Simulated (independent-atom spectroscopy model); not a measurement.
CeCo₂P₂: calculated X-ray and electron spectroscopy data

Density 7.389 g/cm³ (from a DFT-relaxed cell); formula mass 320 g/mol; mass fractions Ce 43.8 %, Co 36.8 %, P 19.4 %.

**Photon attenuation.** Calculated by the mixture rule from the Elam, Ravel and Sieber tables (narrow beam).

| hν (keV) | μ/ρ (cm²/g) | half-value layer (mm) | photo (%) | coherent (%) | incoherent (%) |
| --- | --- | --- | --- | --- | --- |
| 2.32 | 1643 | 0.000571 | 99.7 | 0.3 | 0.0 |
| 3.48 | 596.9 | 0.00157 | 99.3 | 0.7 | 0.0 |
| 5 | 232.3 | 0.00404 | 98.5 | 1.5 | 0.0 |
| 8.048 | 293.4 | 0.00320 | 99.2 | 0.8 | 0.0 |
| 12.6 | 90.18 | 0.0104 | 98.2 | 1.7 | 0.1 |
| 15 | 56.52 | 0.0166 | 97.6 | 2.2 | 0.2 |
| 59.54 | 4.785 | 0.196 | 93.8 | 3.6 | 2.6 |
| 122.1 | 0.7698 | 1.22 | 78.2 | 6.5 | 15.3 |
| 200 | 0.2736 | 3.43 | 54.2 | 7.5 | 38.4 |
| 356 | 0.1243 | 7.55 | 24.3 | 5.5 | 70.2 |

**X-ray optical constants.** With n = 1 − δ + iβ, δ and β are computed by summing Henke factors over the formula unit; they are rough near edges. The attenuation length counts photoabsorption alone, and no critical angle is given where β exceeds 0.3 δ.

```csv
hν (eV),δ,β,attenuation length (μm),critical angle (°)
91.84,2.553e-02,2.477e-02,0.0434,–
277,9.577e-03,4.512e-03,0.0789,–
317,7.614e-03,3.218e-03,0.0967,–
1410,6.022e-04,2.213e-04,0.316,–
2984.3,1.478e-04,2.201e-05,1.50,0.985
6403.8,3.075e-05,3.559e-06,4.33,0.449
6930.3,2.673e-05,2.975e-06,4.78,0.419
12398.4,8.915e-06,5.548e-07,14.3,0.242
13800,7.203e-06,3.717e-07,19.2,0.217
```

The total electron density is 1.97 per Å³.
